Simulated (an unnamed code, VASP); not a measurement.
# Cross-check of CdS (Greenockite) between VASP and the unnamed code

Wanted: the spread between two codes on one cell, functional and k mesh. The cell is taken from a series of runs on this material, whose earlier steps may have relaxed, scaled, displaced or heated it; both programs get it as it stands.

Main program and level: unnamed code; plane waves, with VASP 6.6.1 beside it; PBEsol, spin-orbit coupling.

## 1. Starting point

It takes space group P6_3mc (No. 186, hexagonal). The conventional cell has a = 4.150 Å, b = 4.150 Å, c = 6.737 Å, α = 90.00°, β = 90.00°, γ = 120.00°. Cd has 4 S at 2.53 to 2.54 Å nearest. Nearest to S lie 4 Cd at 2.53 to 2.54 Å. Farther neighbours and most contacts between anions are not listed.

Coordinates:

```xyz
4
Lattice="4.1500 0.0000 0.0000 -2.0750 3.5940 0.0000 0.0000 0.0000 6.7370" Properties=species:S:1:pos:R:3 pbc="T T T"
Cd    0.0000    2.3960    0.0000
Cd    2.0750    1.1980    3.3685
S     0.0000    2.3960    2.5264
S     2.0750    1.1980    5.8949
```

## 2. VASP: single point, PBEsol, spin-orbit coupling

A single point takes one fixed geometry, so differences don't come from the geometry; what else differs is listed under the comparison.

Lines of VASP's logs that name or quote its potential files are left out.

File INCAR:

```
SYSTEM = CdS
PREC = Accurate
ENCUT = 400
EDIFF = 1E-06
NELM = 200
ISMEAR = 0
SIGMA = 0.01
LREAL = .FALSE.
ALGO = Normal
GGA = PS
LNONCOLLINEAR = .TRUE.
MAGMOM = 0 0 0 0 0 0 0 0 0 0 0 0
NBANDS = 48
GGA_COMPAT = .FALSE.
LASPH = .TRUE.
LSORBIT = .TRUE.
LORBIT = 11
LWAVE = .FALSE.
LCHARG = .FALSE.
ISIF = 2
EFERMI = MIDGAP
KPAR = 2
```

File POSCAR:

```
CdS
1.0
    4.1500000000      0.0000000000      0.0000000000
   -2.0750000000      3.5940054257      0.0000000000
    0.0000000000      0.0000000000      6.7370000000
Cd S
2 2
Direct
    0.3333333334      0.6666666668      0.0000000000
    0.6666666668      0.3333333334      0.5000000000
    0.3333333334      0.6666666668      0.3750000000
    0.6666666668      0.3333333334      0.8750000000
```

File KPOINTS:

```
Automatic mesh
0
Gamma
6 6 4
0 0 0
```

PAW data sets: Cd and S (PBE family, release 64).

The run is started by

```bash
$ mpirun -np 2 vasp_ncl
```

Numbers of over 12 decimals in the logs are rounded to 6 here.

Log:

```text
[banner, memory and clock lines left out]
running    2 mpi-ranks, on    1 nodes
 distrk:  each k-point on    1 cores,    2 groups
 distr:  one band on    1 cores,    1 groups

 POSCAR found type information on POSCAR CdS
 POSCAR found :  2 types and       4 ions
|                                                                             |
|               ----> ADVICE to this user running VASP <----                  |
|                                                                             |
|     You enforced a specific xc type in the INCAR file but a different       |
|     [... a line on the potential file left out ...]
|     I HOPE YOU KNOW WHAT YOU ARE DOING!                                     |
|                                                                             |

 LDA part: xc-table for (Slater+PW92), standard interpolation
 POSCAR, INCAR and KPOINTS ok, starting setup
 FFT: planning ... GRIDC
 FFT: planning ... GRID_SOFT
 FFT: planning ... GRID
 WAVECAR not read
 entering main loop
       N       E                     dE             d eps       ncg     rms          rms(c)
DAV:   1     0.222554217814E+03    0.22255E+03   -0.15199E+04  2704   0.113E+03
DAV:   2    -0.761281281191E+00   -0.22332E+03   -0.21618E+03  3008   0.317E+02
DAV:   3    -0.145005964006E+02   -0.13739E+02   -0.13655E+02  3160   0.780E+01
DAV:   4    -0.146811162686E+02   -0.18052E+00   -0.18032E+00  3064   0.854E+00
DAV:   5    -0.146844031858E+02   -0.32869E-02   -0.32864E-02  3176   0.112E+00    0.109E+01
DAV:   6    -0.137091497081E+02    0.97525E+00   -0.19628E+00  3368   0.162E+01    0.857E+00
DAV:   7    -0.136952555239E+02    0.13894E-01   -0.79398E-01  3008   0.511E+00    0.385E+00
DAV:   8    -0.136870037359E+02    0.82518E-02   -0.12411E-01  3112   0.367E+00    0.695E-01
DAV:   9    -0.136842859129E+02    0.27178E-02   -0.14451E-02  3128   0.156E+00    0.301E-01
DAV:  10    -0.136845822398E+02   -0.29633E-03   -0.20380E-03  2976   0.312E-01    0.110E-01
DAV:  11    -0.136845651736E+02    0.17066E-04   -0.35568E-04  3112   0.213E-01    0.693E-02
DAV:  12    -0.136846559772E+02   -0.90804E-04   -0.18202E-04  2816   0.799E-02    0.461E-02
DAV:  13    -0.136846560679E+02   -0.90678E-07   -0.50055E-06  3168   0.180E-02
   1 F= -.13684656E+02 E0= -.13684656E+02  d E =0.000000E+00  mag=    -0.0000     0.0000     0.0000
```

From OUTCAR (step 2):

```text
ion  position               nearest neighbor table
   1  0.333  0.667  0.000-   3 2.53   4 2.54   4 2.54   4 2.54
   2  0.667  0.333  0.500-   4 2.53   3 2.54   3 2.54   3 2.54
   3  0.333  0.667  0.375-   1 2.53   2 2.54   2 2.54   2 2.54
   4  0.667  0.333  0.875-   2 2.53   1 2.54   1 2.54   1 2.54

  LATTYP: Found a hexagonal cell.
 ALAT       =     4.1500000000
 C/A-ratio  =     1.6233734940

 Subroutine GETGRP returns: Found 12 space group operations
 (whereof  6 operations were pure point group operations)

The static configuration has the point symmetry C_3v.
 The point group associated with its full space group is C_6v.

 Found     28 irreducible k-points:

   k-points           NKPTS =     28   k-points in BZ     NKDIM =     28   number of bands    NBANDS=     48

   dimension x,y,z NGX =    28 NGY =   28 NGZ =   48
   dimension x,y,z NGXF=    56 NGYF=   56 NGZF=   96

   ENCUT  =  400.0 eV  29.40 Ry    5.42 a.u.   6.77  6.77 10.99*2*pi/ulx,y,z

   NELECT =      36.0000    total number of electrons

 k-points in reciprocal lattice and weights: Automatic mesh
   0.00000000  0.00000000  0.00000000       0.007
   0.16666667 -0.00000000  0.00000000       0.042
   0.33333333  0.00000000  0.00000000       0.042
   0.50000000 -0.00000000  0.00000000       0.021
   0.16666667  0.16666667  0.00000000       0.042
   0.33333333  0.16666667  0.00000000       0.083
   0.33333333  0.33333333  0.00000000       0.014
   0.00000000  0.00000000  0.25000000       0.007
   0.00000000  0.00000000 -0.25000000       0.007
[...]
0.33333333  0.16666667  0.50000000       0.083
   0.33333333  0.33333333  0.50000000       0.014

 average (electrostatic) potential at core
       1 -39.2591       2 -39.2591       3 -89.3793       4 -89.3793

 E-fermi :   1.6402

 k-point     1 :       0.0000    0.0000    0.0000
  band No.  band energies     occupation
    ...
     32       1.0487      1.00000
     33       1.1027      1.00000
     34       1.1027      1.00000
     35       1.1191      1.00000
     36       1.1191      1.00000
     37       2.1614      0.00000
     38       2.1614      0.00000
     39       3.7679      0.00000
     40       3.7679      0.00000
     41       7.2667      0.00000
    ...

 k-point     2 :       0.1667   -0.0000    0.0000
  band No.  band energies     occupation
    ...
     32       0.0204      1.00000
     33       0.8345      1.00000
     34       0.8676      1.00000
     35       0.9130      1.00000
     36       0.9340      1.00000
     37       3.3297      0.00000
     38       3.3426      0.00000
     39       4.6377      0.00000
     40       4.6473      0.00000
     41       6.7262      0.00000
    ...

 k-point     3 :       0.3333    0.0000    0.0000
  band No.  band energies     occupation
    ...
     32      -0.5278      1.00000
     33       0.2400      1.00000
     34       0.2921      1.00000
     35       0.5395      1.00000
     36       0.5562      1.00000
     37       4.4101      0.00000
     38       4.4302      0.00000
     39       4.9812      0.00000
     40       4.9878      0.00000
     41       6.3519      0.00000
    ...

  Total       -0.7621370     -0.7621370     -0.3979790      0.0000000      0.0000000     -0.0000000
  in kB      -12.1520692    -12.1520692     -6.3456690      0.0000000      0.0000000     -0.0000000
  external PRESSURE =     -10.2166025 kB  Pullay stress =       0.0000000 kB

  energy-cutoff  :      400.00
  volume of cell :      100.48
      direct lattice vectors                 reciprocal lattice vectors
     4.150000000  0.000000000  0.000000000     0.240963855  0.139120547  0.000000000
    -2.075000000  3.594005426  0.000000000     0.000000000  0.278241094  0.000000000
     0.000000000  0.000000000  6.737000000     0.000000000  0.000000000  0.148434021

 POSITION                                       TOTAL-FORCE (eV/Angst)
 -----------------------------------------------------------------------------------
      0.00000      2.39600      0.00000        -0.000000      0.000000     -0.065846
      2.07500      1.19800      3.36850         0.000000     -0.000000     -0.065846
      0.00000      2.39600      2.52637         0.000000     -0.000000      0.065846
      2.07500      1.19800      5.89487        -0.000000      0.000000      0.065846
 -----------------------------------------------------------------------------------
    total drift:                               -0.000000     -0.000000     -0.000840

  FREE ENERGIE OF THE ION-ELECTRON SYSTEM (eV)
  ---------------------------------------------------
  free  energy   TOTEN  =       -13.6846560679 eV

  energy  without entropy=      -13.6846560679  energy(sigma->0) =      -13.68465607

 Spin-Orbit-Coupling matrix elements
 Ion:    1  E_soc:     -0.0571244
 Ion:    2  E_soc:     -0.0571244
 Ion:    3  E_soc:     -0.0021213
 Ion:    4  E_soc:     -0.0021213

 total charge
# of ion       s       p       d       tot
------------------------------------------
    1        0.427   0.324   9.557  10.309
    2        0.427   0.324   9.557  10.309
    3        1.318   2.369   0.000   3.687
    4        1.318   2.369   0.000   3.687
--------------------------------------------------
tot          3.491   5.387  19.114  27.992

 magnetization (x)
# of ion       s       p       d       tot
------------------------------------------
    1        0.000  -0.000   0.000  -0.000
    2       -0.000   0.000  -0.000   0.000
    3       -0.000   0.000   0.000  -0.000
    4        0.000   0.000   0.000   0.000
--------------------------------------------------
tot         -0.000  -0.000   0.000  -0.000

 magnetization (y)
# of ion       s       p       d       tot
------------------------------------------
    1       -0.000   0.000   0.000  -0.000
    2        0.000   0.000   0.000   0.000
    3        0.000   0.000   0.000   0.000
    4        0.000   0.000   0.000   0.000
--------------------------------------------------
tot          0.000   0.000   0.000   0.000

 magnetization (z)
# of ion       s       p       d       tot
------------------------------------------
    1        0.000   0.000  -0.000   0.000
    2       -0.000   0.000   0.000   0.000
    3        0.000   0.000   0.000   0.000
    4        0.000   0.000   0.000   0.000
--------------------------------------------------
tot          0.000   0.000  -0.000   0.000

[... 3 further parts left out ...]
```

The run ends at a pressure of -1.02 GPa, with forces up to 0.066 eV/Å.

## 3. The unnamed code: single point, PBEsol, spin-orbit coupling

The unnamed code runs on its PAW fully relativistic soft_1 files.

The same cell, functional and mesh now go to the unnamed code, which takes its cutoff from its data sets.

File input.yaml:

```yaml
crystal:
  lattice:
    - [4.15, 0.0, 0.0]
    - [-2.075, 3.5940054257, 0.0]
    - [0.0, 0.0, 6.737]
  atoms:
    - { symbol: Cd, position: [0.3333333333, 0.6666666667, 0.0] }
    - { symbol: Cd, position: [0.6666666667, 0.3333333333, 0.5] }
    - { symbol: S, position: [0.3333333333, 0.6666666667, 0.375] }
    - { symbol: S, position: [0.6666666667, 0.3333333333, 0.875] }
kpoints:
  mp_grid: { grid: [6, 6, 4] }
  band_path:
    path:
      - [[0.0, 0.0, 0.0], [0.5, 0.0, 0.0], [0.33333333, 0.33333333, 0.0], [0.0, 0.0, 0.0], [0.0, 0.0, 0.5], [0.5, 0.0, 0.5], [0.33333333, 0.33333333, 0.5], [0.0, 0.0, 0.5]]
      - [[0.5, 0.0, 0.5], [0.5, 0.0, 0.0]]
      - [[0.33333333, 0.33333333, 0.0], [0.33333333, 0.33333333, 0.5]]
    npoints: 6
scf:
  occupations: { method: fixed }
  n_extra_bands: 16
hamiltonian:
  xc: pbesol
  pseudopotentials: { kind: paw_fr, paw: { folder: soft_1 }, xc_functional: pbe }
magnetization:
  noncollinear: true
  spin_orbit: true
output:
  optics:
    e_range: [0, 14]
    de: 0.025
    sigma: 0.1
    nscf_kmesh: { grid: [9, 9, 5] }
    kdotp_interpolation: "on"
    bands: { spectra_wanted_up_to: 14 }
  write_bands: true
```

The run is started by

```bash
$ dft run input.yaml --threads 4 --pin off --max-ram 8192MiB --backend cpu --events-out ev --progress --plain --runs-dir out
```

Log:

```text
scf.n_extra_bands = 16 over 52 filled bands (N_el = 52.0): the run solves 68 bands
Engine: dft, x86_64-unknown-linux-gnu
Pseudopotentials: kind: paw_fr
Pseudopotential: Cd, paw, valence charge 20, recommended cutoff 420 eV (normal), soft_1/Cd.paw
Pseudopotential: S, paw, valence charge 6, recommended cutoff 420 eV (normal), soft_1/S.paw
Functional definition: PBEsol
  exchange = pbesol_x
  correlation = pbesol_c
non-collinear run that drives no moment, with spin-orbit: no starting moment large enough to seed its density (crystal.atoms[].spin), no starting occupations that ask for one, no magnetisation constraint and no magnetic field, so the semilocal B_xc is pinned to zero
Crystal: 4 atoms, lattice volume = 100.483 Å³
Basis set: ecut = 420 eV, 1973 PW (Γ)
Bands: 68, of which v1, the nominal top of the filled ones, is band 52 counted from 1 (51 counted from 0)
Symmetry: 12 space group operations + 12 with time reversal
Magnetic group: BNS 186.204 (UNI 1434), of the structure as read, at distance tolerance 4.6e-5 Å
k-points: 21 of 144 (time reversal used)
Projection manifold: j_resolved (fully-relativistic pseudo-atomic orbitals)
Non-local potential: Cd, projectors of the file, resolved by j, l = 0: 3, l = 1: 4, l = 2: 4, l = 3: 2
Non-local potential: S, projectors of the file, resolved by j, l = 0: 2, l = 1: 4, l = 2: 2
PAW form: soft (Blöchl's): semilocal exchange-correlation on the pseudo side does not see the compensation charge
PAW frozen core: Cd, regenerated for the run's functional, and the local potential with it (the file was generated under x = pbe(κ = 0.804, μ = 0.219515), c = pbe(β = 0.066725))
PAW frozen core: S, regenerated for the run's functional, and the local potential with it (the file was generated under x = pbe(κ = 0.804, μ = 0.219515), c = pbe(β = 0.066725))
PAW one-centre angular grid: Cd, 590 points (default); XC on 64 Gauss nodes
PAW one-centre angular grid: S, 110 points (default); XC on 64 Gauss nodes
Initial density: superposition of atomic densities (chi_scale 0.1, normalization cell, long waves kept (reshape's long-wave potential 0.00 eV rms))
Initial wavefunctions: pseudopotential atomic-orbital guess
Functional: x = pbesol(κ = 0.804, μ = 0.123457), c = pbesol(β = 0.046)
SCF iter   1: F=—  HF=-18145.981569 eV  |F-HF|=—  |Δ(HF+E_count)|=         —  Δρ=2.51e-2  dr2=4.85e-1  dr2_m=0.00e0 (ungated)  ethr=3.10e-3  |M|=0.00e0 ∫|m|=0.00e0 μB  |m|>n=0.0e0 m-floor=0.0e0 τ_xc=0.0e0  β_m=0.30  ⟨swp⟩=6.0  Hψ=5644  notcnv=0  defer=250
preconditioner: auto → Resta (q_TF=auto, 2.445 Å⁻¹)  ε∞=4.1  [insulator: Δε(μ)=1.216 eV  Ē_g=12.723 eV  n_scr=22 (ndim 8)  ℏωp=22.2 eV  f_vac=0.075  ε∞_Penn≈4.1]
spin=Noncollinear: Resta preconditioning applied to the charge; magnetization (m_x, m_y, m_z) channels mix plain (no charge-response kernel on spin).
SCF iter   2: F=—  HF=-18145.906054 eV  |F-HF|=—  |Δ(HF+E_count)|=   7.55e-2  Δρ=1.72e-2  dr2=2.31e-1  dr2_m=0.00e0 (ungated)  ethr=9.33e-4  |M|=0.00e0 ∫|m|=0.00e0 μB  |m|>n=0.0e0 m-floor=0.0e0 τ_xc=0.0e0  β_m=0.58  ⟨swp⟩=1.5  Hψ=1682  notcnv=0  defer=250
SCF iter   3: F=—  HF=-18145.866758 eV  |F-HF|=—  |Δ(HF+E_count)|=   3.93e-2  Δρ=3.82e-3  dr2=1.30e-2  dr2_m=0.00e0 (ungated)  ethr=4.44e-4  |M|=0.00e0 ∫|m|=0.00e0 μB  |m|>n=0.0e0 m-floor=0.0e0 τ_xc=0.0e0  β_m=0.67  ⟨swp⟩=2.7  Hψ=1706  notcnv=0  defer=250
SCF iter   4: F=—  HF=-18145.868333 eV  |F-HF|=—  |Δ(HF+E_count)|=   1.57e-3  Δρ=8.86e-4  dr2=9.26e-4  dr2_m=0.00e0 (ungated)  ethr=2.49e-5  |M|=0.00e0 ∫|m|=0.00e0 μB  |m|>n=0.0e0 m-floor=0.0e0 τ_xc=0.0e0  β_m=0.79  ⟨swp⟩=2.6  Hψ=1885  notcnv=0  defer=252
SCF iter   5: F=—  HF=-18145.869236 eV  |F-HF|=—  |Δ(HF+E_count)|=   9.03e-4  Δρ=3.28e-4  dr2=1.42e-4  dr2_m=0.00e0 (ungated)  ethr=1.78e-6  |M|=0.00e0 ∫|m|=0.00e0 μB  |m|>n=0.0e0 m-floor=0.0e0 τ_xc=0.0e0  β_m=0.89  ⟨swp⟩=2.7  Hψ=1934  notcnv=0  defer=252
SCF iter   6: F=—  HF=-18145.869489 eV  |F-HF|=—  |Δ(HF+E_count)|=   2.54e-4  Δρ=6.12e-5  dr2=4.81e-6  dr2_m=0.00e0 (ungated)  ethr=2.73e-7  |M|=0.00e0 ∫|m|=0.00e0 μB  |m|>n=0.0e0 m-floor=0.0e0 τ_xc=0.0e0  β_m=0.95  ⟨swp⟩=2.1  Hψ=2001  notcnv=0  defer=250
SCF iter   7: F=—  HF=-18145.869397 eV  |F-HF|=—  |Δ(HF+E_count)|=   9.21e-5  Δρ=1.33e-5  dr2=2.22e-7  dr2_m=0.00e0 (ungated)  ethr=9.25e-9  |M|=0.00e0 ∫|m|=0.00e0 μB  |m|>n=0.0e0 m-floor=0.0e0 τ_xc=0.0e0  β_m=0.97  ⟨swp⟩=2.0  Hψ=2070  notcnv=0  defer=248
SCF iter   8: F=—  HF=-18145.869398 eV  |F-HF|=—  |Δ(HF+E_count)|=   5.92e-7  Δρ=2.68e-6  dr2=1.13e-8  dr2_m=0.00e0 (ungated)  ethr=4.27e-10  |M|=0.00e0 ∫|m|=0.00e0 μB  |m|>n=0.0e0 m-floor=0.0e0 τ_xc=0.0e0  β_m=0.99  ⟨swp⟩=2.0  Hψ=1899  notcnv=0  defer=248
SCF iter   9: F=—  HF=-18145.869398 eV  |F-HF|=—  |Δ(HF+E_count)|=   2.08e-8  Δρ=7.64e-7  dr2=7.00e-10  dr2_m=0.00e0 (ungated)  ethr=2.18e-11  |M|=0.00e0 ∫|m|=0.00e0 μB  |m|>n=0.0e0 m-floor=0.0e0 τ_xc=0.0e0  β_m=0.99  ⟨swp⟩=2.0  Hψ=1950  notcnv=0  defer=248
SCF iter  10: F=—  HF=-18145.869398 eV  |F-HF|=—  |Δ(HF+E_count)|=  8.40e-10  Δρ=1.49e-7  dr2=2.18e-11  dr2_m=0.00e0 (ungated)  ethr=1.35e-12  |M|=0.00e0 ∫|m|=0.00e0 μB  |m|>n=0.0e0 m-floor=0.0e0 τ_xc=0.0e0  β_m=1.00  ⟨swp⟩=2.0  Hψ=1920  notcnv=0  defer=248
SCF iter  11: F=-18145.869398 eV  HF=-18145.869398 eV  |F-HF|=0.00e0  |Δ(HF+E_count)|=  6.18e-11  Δρ=3.91e-8  dr2=1.42e-12  dr2_m=0.00e0 (ungated)  ethr=1.00e-12  |M|=0.00e0 ∫|m|=0.00e0 μB  |m|>n=0.0e0 m-floor=0.0e0 τ_xc=0.0e0  ⟨swp⟩=13.9  Hψ=7559  notcnv=0
SCF 1 converged in 11 iterations: F = -18145.869398 eV  dr2 = 1.42e-12
  greatest PAW one-centre occupation: 1.000 electrons in one spin orbital (limit 2), on the Cd atom at site 1 (counted from 0), in its partial waves of l = 0
NSCF: frozen V_eff on 57 k-points
NSCF: frozen V_eff on 36 k-points
output.optics: what the bands over the 114 summed would add to eps1, eps2 and the energy-loss function is held between a lower and an upper bound (8 Lanczos steps). eps1, eps2 and their loss function (loss_summed_bands) are given on every row as the summed bands alone make them. Along an axis, on a row where the two bounds hold the loss function to about 1 % of the greater of itself and 0.5 % of |1/eps|, its cell (loss_completed) is given, with the completed eps1 and eps2 that it is formed of (a cell that is left empty reads nan in the table and null in the record). The two bounds hold it so along every axis on all 561 rows up to 14.000 eV. [rest of the remark cut]
SCF converged after 11 iterations
Magnetization: |M| = 0.0000 μB,  M = (+0.0000, +0.0000, +0.0000) μB
Absolute magnetization: 0.0000 μB (∫|m|)
  site 0: m = (+0.0000, +0.0000, +0.0000) μB, |m| = 0.0000 μB  (R = 1.04 Å)
  site 1: m = (+0.0000, +0.0000, +0.0000) μB, |m| = 0.0000 μB  (R = 1.04 Å)
  site 2: m = (+0.0000, +0.0000, +0.0000) μB, |m| = 0.0000 μB  (R = 1.04 Å)
  site 3: m = (+0.0000, +0.0000, +0.0000) μB, |m| = 0.0000 μB  (R = 1.04 Å)
Free energy (F): -18145.869398 eV
Harris-Foulkes:  -18145.869398 eV  (|F-HF|=0.00e0)
Internal energy: -18145.869398 eV  (E = F + TS)
E sigma→0 (E₀):  -18145.869398 eV
Fermi energy:    6.641758 eV
--- Per-component energies (eV) ---
  E_band       = -1026.935320
  E_kinetic    = 1088.744687
  E_local      = -8126.039269  (includes V_loc(G=0)·N_el)
  E_nonlocal   = 315.936704
  E_hartree    = 3690.119803
  E_xc         = -485.729196
  E_vxc        = -554.830914  (∫ρ·V_xc dr)
  E_paw        = -9247.323560  (= ΣΔE_a)
  E_vpaw       = -1130.986854  (= ΣTr[D̂ρ^β])
  E_aug_tail   = 0.000664  (compensation charges beyond the density's cutoff)
  E_ewald      = -5382.392226
  E_core_change = 0.812994  (= ΣΔE_core)
  E_smearing   = -0.000000  (= −TS)
  E_closure    = 0.000000  (closes the sum)
  Σ components = -18145.869398   (vs F -18145.869398, Δ=0.00e0)
--- Band table (eV; the first three rows and the last of 21) ---
  k-point 0: bands = [... 48 lower, 6.6251, 6.6251, 6.6418, 6.6418, 7.6811, 7.6811, 9.2884, 9.2884, ... 12 higher]
  k-point 1: bands = [... 48 lower, 6.4907, 6.4907, 6.5236, 6.5236, 8.5958, 8.5958, 9.3622, 9.3622, ... 12 higher]
  k-point 2: bands = [... 48 lower, 6.2477, 6.2477, 6.2477, 6.2477, 9.3479, 9.3479, 9.3479, 9.3479, ... 12 higher]
  k-point 20: bands = [... 48 lower, 5.5001, 5.5001, 5.5107, 5.5107, 10.8786, 10.8786, 10.9245, 10.9245, ... 12 higher]
```

Wall time 9.7 min (4 threads of Intel Xeon at 2.50GHz (Skylake/Cascade Lake), shared host); peak memory 2.5 GiB.

Reading the cycles: dr2 is the Hartree energy of the density residual (eV), the measure of convergence; HF is the Harris–Foulkes estimate of the energy, which meets the free energy F at convergence.

## 4. Side by side

Known differences besides the potentials themselves: spin-orbit coupling enters by fully relativistic files in the unnamed code and inside the spheres in VASP; fixed occupations in the unnamed code, narrow Gaussian smearing in VASP; the data sets hold 52 valence electrons in the unnamed code (on its PAW fully relativistic soft_1 files) and 36 in VASP; the cutoff is 420 eV in the unnamed code and 400 eV in VASP; the unnamed code makes its cores anew for this functional, VASP keeps those of its PBE data sets. Total energies have different zeros and are not compared.

The two programs side by side:

```csv
quantity,unnamed code,VASP,difference
gap on the k mesh (eV),1.039,1.042,-0.003
```

A gap on the mesh is an upper bound, since the band edges may lie between its points.

## 5. Outcome

```json
{"difference in gap on the k mesh (single point, PBEsol, spin-orbit coupling)": "-0.0030 eV"}
```

**Reading.** The difference in gap on the k mesh is -0.0030 eV (single point, PBEsol, spin-orbit coupling), within the 0.08 eV picked in this series as the mark of a large difference. The data sets hold unlike numbers of valence electrons (52 in the unnamed code and 36 in VASP), so part of the differences may come from the potentials. Such differences can come from data sets, numerical settings and the points named under the comparisons, not from the functional's error against experiment.

[Lines on the potential files, build, host, timing and source positions are cut from VASP's logs without a mark.]

[Logs are printed without paths, hosts, clocks, repeated set-up lines and the standing remarks that a program may print on its own settings, such as how far it seeks lower states.]

[Hosts, paths, dates, database ids (printed as entryN), source tags and the programs' standing remarks are cut or masked in the printed files.]

[VASP runs that did not converge can be left out without a line of their own.]
